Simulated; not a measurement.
This input for EuAl₂Ge₂ was spoiled on purpose:

```yaml
crystal:
  lattice:
    - [4.217508493099, 2.88676811297e-11, 0.0]
    - [-2.108754246575, 3.652469495686, 0.0]
    - [0.0, 0.0, 7.1762294272]
  atoms:
    - { symbol: Eu, position: [0.0, 0.0, 0.0], spin: 7.0 }
    - { symbol: Al, position: [0.3333333333333, 0.6666666666667, 0.629483816] }
    - { symbol: Al, position: [0.6666666666667, 0.3333333333333, 0.370516184] }
    - { symbol: Ge, position: [0.3333333333333, 0.6666666666667, 0.2660487793] }
    - { symbol: Ge, position: [0.6666666666667, 0.3333333333333, 0.7339512207] }
basis:
  ecutwfc: 500
  ecutrho_ratio: 4
kpoints:
  mp_grid: { grid: [1, 1, 1] }
hamiltonian:
  xc: r2scan
scf:
  occupations: { method: gaussian, width: 0.05 }
  max_iter: 60
output:
  forces: true
  stress: true
magnetization:
  spin_polarized: true
```

Launched as:
```sh
dft run input.yaml --threads 4 --pin off --max-ram 7168MiB --backend cpu --events-out ev --progress --plain --runs-dir out
```

Q: What is wrong with it?

A: One k-point for a small cell. Against the sound input: kpoints.mp_grid.grid: [8, 8, 4] → [1, 1, 1] (the cap on iterations is only a precaution).

What the program printed:

```
Warning: crystal.symmetry: left for the order of Eu's open 4f shell — unitary ops 12 → 1 (the run's iterations solve that shell at the Γ point alone, where a group saves them nothing, and its lowest order is sought among those that keep no operation: nothing is wrong with the run, but its result does not have the whole symmetry of the cell. A relaxation that reads its state is made as that stands;
```

SCF trace (energy estimate counted from the last row):
```tsv
iteration	ΔE (eV)	density residual (eV)	M (μB)
1	1.275	6.74e0	6.408
2	1.172	3.78e0	6.151
3	0.798	8.16e-1	5.000
4	0.346	2.03e0	5.000
5	0.444	2.20e0	5.000
6	0.583	1.56e0	4.999
7	-0.117	4.85e0	3.564
8	0.393	2.90e0	4.826
9	0.399	3.10e0	5.000
10	0.411	2.84e0	5.000
11	0.175	1.48e0	5.000
…	…	…	…
47	5.5e-05	3.26e-6	5.000
48	1.7e-05	1.52e-6	5.000
49	2.0e-06	3.57e-7	5.000
50	0.000	7.39e-8	5.000
```

```
SCF 1 converged in 50 iterations: F = -18452.878267 eV  dr2 = 7.39e-8
SCF converged after 50 iterations
Stability not told: the check came to no verdict; the value that it reports is 1.0e-2 (residual 1.7e-2): no lower mode is shown, and none is ruled out
Magnetization: 5.0000 μB (28.0000 up, 23.0000 down)
Absolute magnetization: 10.0606 μB (∫|ρ↑−ρ↓|, with the PAW one-centre terms)
Per-site moments (μB) at R_I (Å): [(6.89718, 1.27637), (-0.12915, 1.05096), (-0.13006, 1.05096), (-0.55367, 1.05096), (-0.55317, 1.05096)]
Free energy (F): -18452.878267 eV
E sigma→0 (E₀):  -18452.878267 eV
Fermi energy:    10.076414 eV
--- Forces (eV/Å), atoms counted from 1 ---
  atom   1  Eu    -0.00097573     0.00013804     0.00030341
  atom   2  Al    -0.22014019     0.11400218    -0.75247832
  atom   3  Al     0.21925462    -0.11381244     0.75246498
  atom   4  Ge     0.35261608    -0.19765059     0.90288843
  atom   5  Ge    -0.35084693     0.19734960    -0.90310477
--- Stress (GPa, compression-positive) ---
       32.125785       1.726358      -2.369886
        1.726242      33.960949       1.299945
       -2.370018       1.299987      -7.930456
  P = ⅓ Tr σ = 19.3854 GPa (193.854 kbar)
```

The run converged all the same; its pressure of 19 GPa shows the fault against the sound run's. Its energy lies 3311 meV/atom from the sound one. Cost: 73 s on 4 threads of Arm Neoverse V1, with other jobs on the host, peak memory 0.59 GiB. The run before the change (r²SCAN, 500 eV, 8×8×4 mesh) gave:

```tsv
run	P (GPa)	gap on the mesh (eV)	cell moment (μB)	largest force component (eV/Å)
sound	0.0	metal	6.95	0.005
spoiled	19.4	0.65	5.00	0.903
```

The two runs also differ in their start: the sound one had the moments 7.47, 0.00, 0.00, 0.00, 0.00 μB typed, and went on from the state of an earlier run.

The chain of runs began from a measured cell (COD), expanded in volume.

Of that run: Without a U the 4f levels of Eu lie too near the Fermi level, so their share of the states there, and what hangs on it, is overstated. The run wasn't fully tested for a lower electronic state. Only parallel moments were tried, so the real magnetic order may be another.
